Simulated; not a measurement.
The system is YbI2.

```xyz
3
Lattice="4.4957 0.0000 0.0000 -2.2478 3.8934 0.0000 0.0000 0.0000 7.6970" Properties=species:S:1:pos:R:3 pbc="T T T"
Yb    0.0000    0.0000    0.0000
I     2.2478    1.2978    1.7771
I     0.0000    2.5956    5.9199
```

The cell comes from a database or a generator and needn't be the stable form of this composition.

Base run:

- Program: an electronic-structure code
- Functional: LDA
- Potentials or basis: built-in PAW
- Cutoff: 420 eV (not typed: the program's choice for these potentials)
- k mesh: 4 × 4 × 2
- Occupations: fermi-dirac, width 0.05 eV
- Spin: collinear spin, ferromagnetic start
- Starting moments: [1.0, 0.0, 0.0] μB

Its results: band gap on the k mesh 0.87 eV, indirect (least direct gap 0.90 eV); pressure -2.3 GPa; net moment 0.00 μB per cell; largest force 0.338 eV/Å.

The run is repeated on the same cell with these changes: functional from LDA to r2SCAN; cutoff from 420 eV (not typed: the program's choice for these potentials) to 500 eV (not typed: the program's choice for these potentials). What comes out?

Band gap on the k mesh 1.06 eV, indirect (least direct gap 1.10 eV); pressure -0.3 GPa; net moment 0.00 μB per cell; largest force 0.023 eV/Å.

r2SCAN gives the wider gap, since meta-GGAs in the generalised Kohn-Sham scheme recover part of the derivative discontinuity.

Caveats: spin-orbit coupling is left out, which moves the levels of the heavy elements; without U or exact exchange the f levels are misplaced, which can shift volumes; the PAW data sets come from PBE, with cores solved anew for the run's functional, which leaves a small shift of forces and pressure; the density of states is complete only up to the lowest level of the last band computed; the starting moments weren't kept; the magnetic or orbital state may not be the lowest (some runs).

A k mesh can miss the band edges.

Of two timed runs behind this (inputs of 3 atoms), the shorter took 6.8 s of wall time and the longer 18 s, on 2 threads of Arm Neoverse V2. Launch command: `dft run input.yaml --threads 2 --pin off --max-ram 5632MiB --backend cpu --events-out ev --progress --plain --runs-dir out`. The hosts were shared with other jobs. The program was a development build.
